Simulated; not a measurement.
**Cs₃Bi₂Cl₉: Quadrupolar parameters**

The cell is a Materials Project structure (computed, not necessarily an observed phase), taken as it stands.

```cif
data_Cs3Bi2Cl9
_symmetry_space_group_name_H-M 'P321'
_symmetry_Int_Tables_number 150
_cell_length_a 7.6889
_cell_length_b 7.6889
_cell_length_c 9.4997
_cell_angle_alpha 90.000
_cell_angle_beta 90.000
_cell_angle_gamma 120.000
loop_
_atom_site_label
_atom_site_type_symbol
_atom_site_symmetry_multiplicity
_atom_site_Wyckoff_symbol
_atom_site_fract_x
_atom_site_fract_y
_atom_site_fract_z
Cs1 Cs 1 a 0.0000 0.0000 0.0000
Cs2 Cs 2 d 0.6667 0.3333 0.6595
Bi Bi 2 d 0.6667 0.3333 0.1866
Cl6 Cl 3 e 0.4824 0.0000 0.0000
Cl9 Cl 6 g 0.1623 0.8215 0.6651
```

One atom of each set is listed.

Method: Kohn–Sham DFT, PBE, plane waves and PAW, scalar-relativistic, 420 eV cutoff, Γ-centred 4×4×3 k-points, Fermi–Dirac smearing 0.02 eV.

Conventions: |V_zz| ≥ |V_yy| ≥ |V_xx|, η = (V_xx − V_yy)/V_zz, C_Q = eQV_zz/h.

133Cs: I = 7/2, Q = -3.430 mb; ²⁰⁹Bi: I = 9/2, Q = -516.0 mb; Cl-35: I = 3/2, Q = -81.12 mb. Quadrupole moments are those of Pyykkö's year-2017 table.

| site | atoms | first shell | V_zz (10²¹ V/m²) | η | C_Q (MHz) |
| --- | --- | --- | --- | --- | --- |
| Cs1 | 1 | 12 Cl at 3.71–3.98 Å | -0.41 | 0.00 | 0.034 |
| Cs2 | 2 | 12 Cl at 3.77–3.93 Å | 0.75 | 0.00 | -0.062 |
| Bi | 2 | 6 Cl at 2.59–2.84 Å | -4.85 | 0.00 | 60.5 |
| Cl6 | 3 | 2 Bi at 2.84 Å, angle 175° | 10.68 | 0.04 | -20.9 |
| Cl9 | 6 | 1 Bi at 2.59 Å | 12.07 | 0.02 | -23.7 |

An axis of threefold or higher order runs through Cs1, Cs2 and Bi, so V_zz lies along it and η is zero. At Cl6 V_zz points along the line of its two bonds (within 3°). At Cl9 V_zz points along its bond to Bi (within 2°).

Spin–orbit coupling is left out, which by the program's warning shifts gradients at and beside heavy atoms such as Bi by some per cent, and by up to a factor of two.

The run took 40 s of wall time (40 s of CPU time) and 0.88 GiB at its peak, on 1 thread of Intel Xeon Platinum 8259CL CPU @ 2.50GHz (Skylake/Cascade Lake) (x86_64; 36 cores open to the job, memory cap 2.5 GiB, no GPU), a shared host with a load of 0.5 a core.
